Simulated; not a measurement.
## Stress against strain in IrO₂

```yaml
crystal:
  lattice:
    - [4.49900, 0.00000, 0.00000]
    - [0.00000, 4.49900, 0.00000]
    - [0.00000, 0.00000, 3.14600]
  atoms:
    - { symbol: Ir, position: [0.00000, 0.00000, 0.00000] }
    - { symbol: Ir, position: [0.50000, 0.50000, 0.50000] }
    - { symbol: O, position: [0.31100, 0.31100, 0.00000] }
    - { symbol: O, position: [0.18900, 0.81100, 0.50000] }
    - { symbol: O, position: [0.68900, 0.68900, 0.00000] }
    - { symbol: O, position: [0.81100, 0.18900, 0.50000] }
```

Atoms are numbered in the order listed.

The geometry is COD entry 1538153, unchecked; take it as a test cell. It is an old determination, and later ones may differ.

No spin–orbit coupling, which matters for the heavy atoms here.

All numbers below come from an electronic-structure code, DFT, PBEsol, all-electron LAPW, scalar-relativistic.

The runs use a Γ-centred 8×8×11 k mesh, Fermi–Dirac smearing of 0.05 eV, basis error target 0.5 meV/atom, no spin polarisation.

The strain is applied along the Cartesian axes of the cell as listed (the other components stay zero). Fractional coordinates are held (clamped ions).

σ is the change of stress from the unstrained cell, whose pressure is -1.84 GPa (positive in compression); in σ tension is positive, so slopes are stress–strain coefficients at that pressure. In a metal the k mesh adds noise.

Only quantities that a quadratic follows smoothly over the whole series are listed; rougher ones are left out.

```tsv
εzz	σzz (GPa)	σxx (GPa)
-0.0300	-25.75	-6.40
-0.0200	-16.60	-4.04
0.0000	0.00	0.00
0.0100	7.50	1.72
0.0200	14.48	3.27
0.0300	20.96	4.66
```

Task: Fit the series and read off the stiffness at zero strain.

Result: Least-squares fits y = p0 + p1 x + p2 x² to the rows give σzz (GPa): p1 = 778, p2 = -2700; σxx (GPa): p1 = 184, p2 = -960. So C33 = 778 GPa and C13 = 184 GPa, for these axes.

Task: One run, at εzz = -0.0100, is withheld. Predict its row.

Result: The fits give -8.05, -1.94; the run gave -8.03, -1.92.

Timing: 7 timed runs behind this (inputs of 6 atoms) took 2.4 to 4.4 min of wall time each (median 3.2 min), on 2 threads of various Arm Neoverse and Intel Xeon processors. Launch command: `dft run input.yaml --threads 2 --pin off --max-ram 8192MiB --backend cpu --events-out ev --progress --plain --runs-dir out`. The hosts were shared, so the times are rough. The program was a development build.
